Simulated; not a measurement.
# AgB2 (P6/mmm): a series of runs

One crystal, AgB2, is run at these levels: PBEsol; tasks: relaxation of cell and atoms.

Everything below comes from runs of the program. Logs are shortened: lines on timing, memory, paths and dates and some standing lists are left out, and cuts for length are marked.

## 1. The structure

Symmetry: P6/mmm, No. 191, hexagonal system. The conventional cell has a = 3.000 Å, b = 3.000 Å, c = 3.240 Å, α = 90.00°, β = 90.00°, γ = 120.00°. Around Ag (site symmetry 6/mmm) lie 12 B at 2.37 Å. B (site symmetry -6m2) has 3 B at 1.73 Å as nearest neighbours.

## 2. Relaxation of cell and atoms, PBEsol

The input, input.yaml:

```yaml
crystal:
  lattice:
    - [3.0, 0.0, 0.0]
    - [-1.5, 2.5980762114, 0.0]
    - [0.0, 0.0, 3.24]
  atoms:
    - { symbol: Ag, position: [0.0, 0.0, 0.0] }
    - { symbol: B, position: [0.6666666667, 0.3333333333, 0.5] }
    - { symbol: B, position: [0.3333333333, 0.6666666667, 0.5] }
hamiltonian:
  xc: pbesol
  pseudopotentials: { kind: paw }
kpoints:
  mp_grid: { grid: [10, 10, 8] }
scf:
  occupations: { method: fermi_dirac, width: 0.05 }
output:
  forces: true
  stress: true
  eigenvalues: true
relax:
  f_tol: 0.01
  max_steps: 40
  cell: { stress_tol: 0.05 }
```

Potentials or basis: built-in PAW.

Started as:

```
$ dft run input.yaml --threads 2 --pin off --max-ram 5632MiB --backend cpu --events-out ev --progress --plain --runs-dir out
```

The program printed:

```text
Warning: RAYON_NUM_THREADS=2 ignored (pool sized by the plan → 2); use --threads N
Engine: dft, aarch64-unknown-linux-gnu
Pseudopotentials: kind: paw
Pseudopotential: Ag, paw, valence charge 19, recommended cutoff 420 eV (normal), Ag.paw
Pseudopotential: B, paw, valence charge 3, recommended cutoff 420 eV (normal), B.paw
Functional definition: PBEsol
  exchange = pbesol_x
  correlation = pbesol_c
Crystal: 3 atoms, lattice volume = 25.253 Å³
Basis set: ecut = 420 eV, 491 PW (Γ), exchange–correlation on 48×48×48 points (8 copies of the dense FFT grid, shifted against one another)
Bands: 17, of which v1, the nominal top of the filled ones, is band 13 counted from 1 (12 counted from 0)
Symmetry: 24 space group operations
Space group: P6/mmm (ITA 191), of the structure as read, at distance tolerance 2.9e-5 Å
k-points: 70 of 800
Non-local potential: Ag, projectors of the file, l = 0: 3, l = 1: 2, l = 2: 2, l = 3: 1
Non-local potential: B, projectors of the file, l = 0: 2, l = 1: 2, l = 2: 1
PAW form: soft (Blöchl's): semilocal exchange-correlation on the pseudo side does not see the compensation charge
PAW frozen core: Ag, regenerated for the run's functional, and the local potential with it (the file was generated under x = pbe(κ = 0.804, μ = 0.2195149727645171), c = pbe(β = 0.06672455060314922))
PAW frozen core: B, regenerated for the run's functional, and the local potential with it (the file was generated under x = pbe(κ = 0.804, μ = 0.2195149727645171), c = pbe(β = 0.06672455060314922))
PAW one-centre angular grid: Ag, 590 points (default); XC on 64 Gauss nodes
PAW one-centre angular grid: B, 110 points (default); XC on 64 Gauss nodes
Initial density: superposition of atomic densities (neutral atoms: chi_scale 0, normalization atom), corrected by the library's trained network
Initial wavefunctions: pseudopotential atomic-orbital guess
Functional: x = pbesol(κ = 0.804, μ = 0.12345679012345678), c = pbesol(β = 0.046)
SCF iter   1: F=—  HF=-7825.010046 eV  |F-HF|=—  |Δ(HF+E_count)|=         —  Δρ=8.72e-3  dr2=1.48e-2  ethr=1.77e-3  ⟨swp⟩=4.3  Hψ=5039  notcnv=0
preconditioner: auto → none  [metal: Δε(μ)=0.013 eV  Ē_g=12.687 eV  σ=0.050 eV  W_gap=0.07  n_scr=8 (ndim 8)  ℏωp=30.5 eV  f_vac=0.000  D(μ)=1.60/eV (n_scr^D=20)  sad-step TF]
SCF iter   2: F=—  HF=-7825.006399 eV  |F-HF|=—  |Δ(HF+E_count)|=   3.65e-3  Δρ=4.24e-3  dr2=4.05e-3  ethr=5.93e-5  ⟨swp⟩=1.9  Hψ=2011  notcnv=0
SCF iter   3: F=—  HF=-7825.004827 eV  |F-HF|=—  |Δ(HF+E_count)|=   1.57e-3  Δρ=4.56e-4  dr2=4.31e-5  ethr=1.62e-5  ⟨swp⟩=2.1  Hψ=1698  notcnv=0
SCF iter   4: F=—  HF=-7825.004808 eV  |F-HF|=—  |Δ(HF+E_count)|=   1.84e-5  Δρ=8.50e-5  dr2=1.07e-6  ethr=1.72e-7  ⟨swp⟩=2.1  Hψ=1813  notcnv=0
iter 5 did not close the SCF: its close was put off for the readings that it lacked (scf_convergence_deferred on its scf_iter line)
SCF iter   5: F=-7825.004809 eV  HF=-7825.004809 eV  |F-HF|=2.54e-8  |Δ(HF+E_count)|=   2.80e-7  Δρ=1.48e-5  dr2=4.18e-8  ethr=4.30e-9  ⟨swp⟩=2.4  Hψ=2039  notcnv=0
SCF iter   6: F=-7825.004809 eV  HF=-7825.004809 eV  |F-HF|=8.28e-11  |Δ(HF+E_count)|=   8.68e-9  Δρ=1.16e-6  dr2=1.62e-10  ethr=1.67e-10  ⟨swp⟩=2.6  Hψ=4080  notcnv=0
[... 156 lines left out ...]
iter 6 did not close the SCF: its close was put off for the readings that it lacked (scf_convergence_deferred on its scf_iter line)
SCF iter   6: F=-7826.020432 eV  HF=-7826.020432 eV  |F-HF|=9.09e-13  |Δ(HF+E_count)|=    0.00e0  Δρ=4.37e-9  dr2=2.06e-15  ethr=1.00e-12  ⟨swp⟩=1.0  Hψ=1190  notcnv=0
SCF iter   7: F=-7826.020432 eV  HF=-7826.020432 eV  |F-HF|=1.82e-12  |Δ(HF+E_count)|=    0.00e0  Δρ=2.04e-9  dr2=4.18e-16  ethr=1.00e-12  ⟨swp⟩=1.6  Hψ=2771  notcnv=0
SCF 13 converged in 7 iterations: F = -7826.020432 eV  dr2 = 4.18e-16
relax step  13: F+E_penalty+E_count = -7826.02043182 eV  Δ(F+E_penalty+E_count) = -1.068e-5 eV  max|allowed force component| = 9.252e-17 eV/Å  Δτ_max = 0.0000 Å  P = -0.000 GPa  Ω = 30.980 Å³  stress off target by 2.17e-4 GPa  SCF on the basis re-selected at this cell (its energy is not comparable with the rows above)  (7 SCF iters)
basis re-selected at this cell: Δ(F+E_penalty+E_count) = -1.068e-5 eV, ΔP = -0.000 GPa vs the last step (what re-selecting the basis moved, of the pressure what is left beyond the Pulay correction that the steps carried, after the strain that the cell walked since its last selection, with what the two solves' SCF thresholds leave and, on support functions, any second-order correction that the steps lacked; it is no measure of the basis error at this ecutwfc). This SCF's stress stands 2.17e-4 GPa from its target on what of the cell is left free (relax.cell.stress_tol is 5.00e-2 GPa) and its largest allowed force component is 9.25e-17 eV/Å (relax.f_tol is 1.00e-2 eV/Å): within both
SCF converged after 7 iterations
Free energy (F): -7826.020432 eV
Harris-Foulkes:  -7826.020432 eV  (|F-HF|=1.82e-12)
Internal energy: -7826.013187 eV  (E = F + TS)
E sigma→0 (E₀):  -7826.016810 eV
Entropy (-TS):   -0.007244 eV (-2.415 meV/atom)
Fermi energy:    13.785094 eV
--- Per-component energies (eV) ---
  E_band       = -252.595679
  E_kinetic    = 620.539302
  E_local      = -2716.429202  (includes V_loc(G=0)·N_el)
  E_nonlocal   = 108.135903
  E_hartree    = 1230.385303
  E_xc         = -246.458354
  E_vxc        = -309.013878  (∫ρ·V_xc dr)
  E_paw        = -3985.701893  (= ΣΔE_a)
  E_vpaw       = -416.598711  (= ΣTr[D̂ρ^β])
  E_aug_tail   = 0.000300  (compensation charges beyond the density's cutoff)
  E_ewald      = -2836.836708
  E_core_change = 0.352161  (= ΣΔE_core)
  E_smearing   = -0.007244  (= −TS)
  E_closure    = -0.000000  (closes the sum)
  Σ components = -7826.020432   (vs F -7826.020432, Δ=0.00e0)
--- Forces (eV/Å), atoms counted from 1 ---
  atom   1  Ag    -0.00000000    -0.00000000     0.00000000
  atom   2  B      0.00000000     0.00000000     0.00000000
  atom   3  B      0.00000000    -0.00000000     0.00000000
  max |Σ_I F_I| component: 2.78e-17 eV/Å
--- Stress (GPa, compression-positive) ---
       -0.000217      -0.000000       0.000000
       -0.000000      -0.000217       0.000000
        0.000000       0.000000       0.000176
  P = ⅓ Tr σ = -0.0001 GPa (-0.001 kbar)
--- Band table (eV; the first three rows and the last of 70) ---
  k-point 0: bands = ["-78.1697", "-41.6622", "-41.6622", "-41.6437", "1.4373", "7.9579", "8.9026", "8.9026", "9.8890", "9.8890", "9.9113", "15.0904", "15.0904", "15.4073", "21.2286", "21.2286", "23.2397"]
  k-point 1: bands = ["-78.1696", "-41.6622", "-41.6622", "-41.6439", "1.5511", "7.7676", "8.9218", "8.9218", "9.5607", "9.8640", "9.8640", "15.0365", "15.0365", "16.1972", "21.3983", "21.3983", "23.1279"]
  k-point 2: bands = ["-78.1696", "-41.6621", "-41.6621", "-41.6445", "1.8647", "7.1172", "8.9693", "8.9693", "9.1324", "9.8047", "9.8047", "14.9068", "14.9068", "18.0251", "21.8398", "21.8398", "22.9253"]
  k-point 69: bands = ["-78.1624", "-41.7258", "-41.7108", "-41.6342", "5.6275", "6.5728", "8.5171", "8.6951", "8.8429", "9.7970", "11.5486", "11.6007", "13.3798", "15.3251", "17.5587", "24.8921", "25.2362"]
--- Relaxed structure (10 steps of the walk, 10 accepted, 3 SCFs on fresh bases) ---
  F+E_penalty+E_count = -7826.02043182 eV   max|allowed force component| = 9.252e-17 eV/Å   (the final SCF, on the basis selected at the relaxed cell)
  cell:  # Å, volume = 30.9800 Å³
    - [3.0021496735489253, 1.6411229185906586e-35, 0.0]
    - [-1.5010748367744626, 2.5999378832565285, 0.0]
    - [0.0, 0.0, 3.969049990240922]
  atoms:
    - { symbol: Ag, position: [9.854839868137883e-36, 3.3975827472349337e-35, 0.0] }
    - { symbol: B, position: [0.6666666666666667, 0.33333333333333337, 0.5] }
    - { symbol: B, position: [0.33333333333333337, 0.6666666666666667, 0.5] }
```

It took 13 s on 2 threads of Arm Neoverse V2, shared host; peak memory 0.32 GiB.

Results:

| Item | Value |
| --- | --- |
| Free energy | -7826.0204 eV |
| Relaxed volume | 10.33 Å³/atom |
| Relaxed cell | a = 3.002 Å, b = 3.002 Å, c = 3.969 Å, α = 90.00°, β = 90.00°, γ = 120.00° |
| Space group after relaxing (to 0.05 Å) | P6/mmm (No. 191) |
| Energy gained by relaxing | 338.5 meV/atom |
| Ionic steps | 13 |
| Pressure after relaxing | 0.0 GPa |
| Band gap on the k mesh | none (metal or under the smearing width) |

The path:
```
step  energy change (eV)  largest force (eV/Å)  volume (Å³)
   1              0.0000                0.0000        25.25
   2             -0.5327                0.0000        27.30
   3             -0.7897                0.0000        28.86
   4             -0.9096                0.0000        29.07
   5             -0.9724                0.0000        30.35
   6             -0.9729                0.0000        30.54
   7             -0.9729                0.0000        30.54
   8             -1.0089                0.0000        30.54
   9             -1.0147                0.0000        30.85
  10             -1.0152                0.0000        30.97
  11             -1.0156                0.0000        30.97
  12             -1.0156                0.0000        30.98
  13             -1.0156                0.0000        30.98
```

Final structure:
```
Ag B
1.0
     3.00215    0.00000    0.00000
    -1.50107    2.59994    0.00000
     0.00000    0.00000    3.96905
Ag B
1 2
Direct
  0.00000 0.00000 0.00000
  0.66667 0.33333 0.50000
  0.33333 0.66667 0.50000
```

Caveat: the volume moved by over 15 %; the plane-wave basis is chosen anew once the cell has moved, so the energies of steps on either side of that aren't comparable; the PAW data sets come from PBE, with cores solved anew for the run's functional, which leaves a small shift of forces and pressure.

## 3. Relaxation of cell and atoms, PBEsol, target pressure 2 GPa, at which the enthalpy is minimised

input.yaml, as its differences from that of step 2:

```diff
@@ -20,2 +20,6 @@
   eigenvalues: true
+  write_density: true
+  write_potential: true
+  elf: true
+  volumetric_format: npy
 relax:
@@ -23,2 +27,2 @@
   max_steps: 40
-  cell: { stress_tol: 0.05 }
+  cell: { stress_tol: 0.05, p_target: 2.0 }
```

Potentials or basis: built-in PAW.

Started as:

```
$ dft run input.yaml --threads 2 --pin off --max-ram 5632MiB --backend cpu --events-out ev --progress --plain --runs-dir out
```

It took 12 s on 2 threads of Arm Neoverse V2, shared host; peak memory 0.33 GiB.

Results (log left out):

```yaml
Free_energy: -7826.0180 eV
Relaxed_volume: 10.20 Å³/atom
Relaxed_cell: a = 2.994 Å, b = 2.994 Å, c = 3.941 Å, α = 90.00°, β = 90.00°, γ = 120.00°
Space_group_after_relaxing_to_0.05_Å: P6/mmm (No. 191)
Energy_change_on_relaxing_the_enthalpy_is_what_falls: -337.7 meV/atom
Ionic_steps: 11
Pressure_after_relaxing: 2.0 GPa
Band_gap_on_the_k_mesh: none (metal or under the smearing width)
```

Stress tensor (GPa, compression positive):
```
1.97 0.00 0.00
0.00 1.97 0.00
0.00 0.00 2.05
```

The path:
```csv
step,energy change (eV),largest force (eV/Å),volume (Å³)
1,0.0000,0.0000,25.25
2,-0.5287,0.0000,27.26
3,-0.7870,0.0000,28.74
4,-0.9054,0.0000,28.97
5,-0.9709,0.0000,30.20
6,-0.9713,0.0000,30.23
7,-0.9713,0.0000,30.22
8,-1.0033,0.0000,30.22
9,-1.0111,0.0000,30.48
10,-1.0128,0.0000,30.59
11,-1.0132,0.0000,30.59
```

Final structure:
```
CELL_PARAMETERS angstrom
2.99397 0.00000 0.00000
-1.49699 2.59286 0.00000
0.00000 0.00000 3.94103
ATOMIC_POSITIONS crystal
Ag 0.00000 0.00000 0.00000
B 0.66667 0.33333 0.50000
B 0.33333 0.66667 0.50000
```

Levels at points of the mesh, in eV from the Fermi level:
| k point | band 8 | band 9 | band 10 | band 11 | band 12 | band 13 | band 14 | band 15 | band 16 | band 17 |
| --- | --- | --- | --- | --- | --- | --- | --- | --- | --- | --- |
| (0.00, 0.00, 0.00) | -4.94 | -3.93 | -3.93 | -3.91 | 1.31 | 1.31 | 1.73 | 7.44 | 7.44 | 9.48 |
| (0.00, 0.00, -0.50) | -4.80 | -4.80 | -4.11 | -4.11 | 0.92 | 0.92 | 8.16 | 8.83 | 8.83 | 8.92 |
| (0.00, -0.50, 0.00) | -5.75 | -4.23 | -3.33 | -2.60 | -1.83 | 2.46 | 3.15 | 4.09 | 6.15 | 8.16 |
| (0.00, -0.50, -0.50) | -5.04 | -4.06 | -3.32 | -2.88 | -2.44 | -0.24 | 1.34 | 6.40 | 9.59 | 9.93 |

Caveat: the volume moved by over 15 %; the plane-wave basis is chosen anew once the cell has moved, so the energies of steps on either side of that aren't comparable; the PAW data sets come from PBE, with cores solved anew for the run's functional, which leaves a small shift of forces and pressure.

(Part 1 of 2 ends here.)
